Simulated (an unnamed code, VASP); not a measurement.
One calculation of Fe, two programs

```
CELL_PARAMETERS angstrom
2.42893 0.00000 0.00000
-1.21447 2.10352 0.00000
0.00000 0.00000 3.84163
ATOMIC_POSITIONS crystal
Fe 0.33333 0.66667 0.25000
Fe 0.66667 0.33333 0.75000
```

This isn't the form of Fe at room conditions, which is bcc.

Alike in both runs: task single point; functional PBEsol; k mesh 18 × 18 × 12; occupations gaussian, width 0.1 eV; no spin polarisation.

|  | VASP | unnamed code |
| --- | --- | --- |
| version | VASP 6.6.1 | unnamed code |
| potentials or method | VASP PAW PBE potentials, release 64 (Fe) | scalar-relativistic, plane waves, PAW |
| plane-wave cutoff (eV) | 520 | 420 |
| valence electrons in the cell | 16 | 32 |

```csv
,VASP,unnamed code,unnamed code less VASP
gap on the k mesh at the Fermi level (eV),none,none,-
pressure (GPa),-0.3,0.0,+0.29
largest component of the traceless stress (GPa),0.09,0.00,-0.087
```

A gap of «none» marks a metal or a gap that the smearing closes. With one functional, cell and mesh, what is left measures potentials, basis and numerics. The two sets of potentials don't hold the same shells in valence.

Caveats: the PAW data sets were made with another functional, which shifts forces and pressure a little (VASP); the run has no spin polarisation. Spin polarisation is off, so any magnetic state and its effect on volume and gap are missing.

Run times:

|  | VASP | unnamed code |
| --- | --- | --- |
| wall time | not given | 73 s |
| run on | 1 core | 1 thread |
| processor | Intel Xeon 6975P-C (Granite Rapids) | Intel Xeon at 2.5 GHz (Skylake/Cascade Lake) |
| launch command | `mpirun -np 1 vasp_std > vasp.out` | `dft run input.yaml --threads 1 --pin off --max-ram 2560MiB --backend cpu --events-out ev --progress --plain --runs-dir out` |

Each run was timed once on a shared host, so it is rough. A time includes anything else that the run computed. The unnamed code was a development build.
